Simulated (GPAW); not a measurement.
Runs of GPAW 26.7.0 on GaAs. It takes space group P6_3mc (No. 186, hexagonal). The conventional cell has a = 3.994 Å, b = 3.994 Å, c = 6.586 Å, α = 90.00°, β = 90.00°, γ = 120.00°. Around As (site symmetry 3m) lie 4 Ga at 2.45 to 2.46 Å. Around Ga (site symmetry 3m) lie 4 As at 2.45 to 2.46 Å. Measurements of this composition are mostly on another form, of space group No. 216.

| task | level | potentials or basis | cell | cutoff (eV) | maxiter | optimizer | fmax | max steps | exx fractions | other keys | gap on the mesh (eV) | pressure (GPa) | relaxed volume (Å³/atom) | largest force (eV/Å) |
| --- | --- | --- | --- | --- | --- | --- | --- | --- | --- | --- | --- | --- | --- | --- |
| relaxation of cell and atoms | rSCAN+D4 | GPAW PAW data sets (gpaw-data 1.2.1), pw | relaxed | 600 | 150 | BFGS | 0.05 eV/Å | 100 | - | - | 1.04 | 0.0 | (a) | 0.02 |
| relaxation of cell and atoms | PW91 | PAW data sets generated in the run's folder for this functional, pw | relaxed | 600 | 150 | LBFGS | 0.01 eV/Å | 60 | - | - | 0.10 | 0.0 | (c) | 0.01 |
| one-shot levels on a semilocal density | r2SCAN | GPAW PAW data sets (gpaw-data 1.2.1), pw | as given | 400 | 80 | - | - | - | r2SCAN0 0.25, r2SCANh 0.1, r2SCAN50 0.5 | several, not listed | 1.02 | - | - | - |
| relaxation of cell and atoms | TPSS | GPAW PAW data sets (gpaw-data 1.2.1), pw | relaxed to -1 GPa | 600 | 150 | FIRE | 0.05 eV/Å | 40 | - | - | 0.30 | -0.7 | - | 0.02 |
| relaxation of cell and atoms | LDA | the program's PAW data sets (release 1.2.1) made for this functional, pw | relaxed | 600 | 150 | FIRE | 0.05 eV/Å | 60 | - | - | 0.45 | -0.1 | (b) | 0.01 |

Alike in all rows: no spin polarisation; k mesh 6 × 6 × 3; smearing fermi-dirac 0.05 eV.

Problem. Fill in the values left out.

Solution. (a) 22.58; (b) 22.33; (c) 23.93.

Caveats: the real-space grid changes only in steps as the cell moves (some runs); the PAW data sets were made with another functional, which shifts forces and pressure a little (some runs); an odd mesh through Γ misses points on the zone boundary, where band edges often lie (some runs); energy and the plain gap are those of the semilocal run (some runs); the hybrids' values are one shot on its orbitals and mesh (some runs).

A k mesh can miss the band edges, and the runs leave out spin-orbit coupling on As, Ga.

Runs at the PBE level aren't shown here.

Cost: 5 timed runs behind this (inputs of 4 atoms) needed 71 s to 8.4 min of wall time each (median 2.9 min), on one thread of Arm Neoverse V1 or Arm Neoverse V2. Of these: LDA cell relaxation, 71 s; PW91 cell relaxation, 1.9 min; rSCAN+D4 cell relaxation, 2.9 min; TPSS cell relaxation, 8.4 min. The times give a sense of scale, and aren't a controlled comparison. The hosts were shared with other jobs.
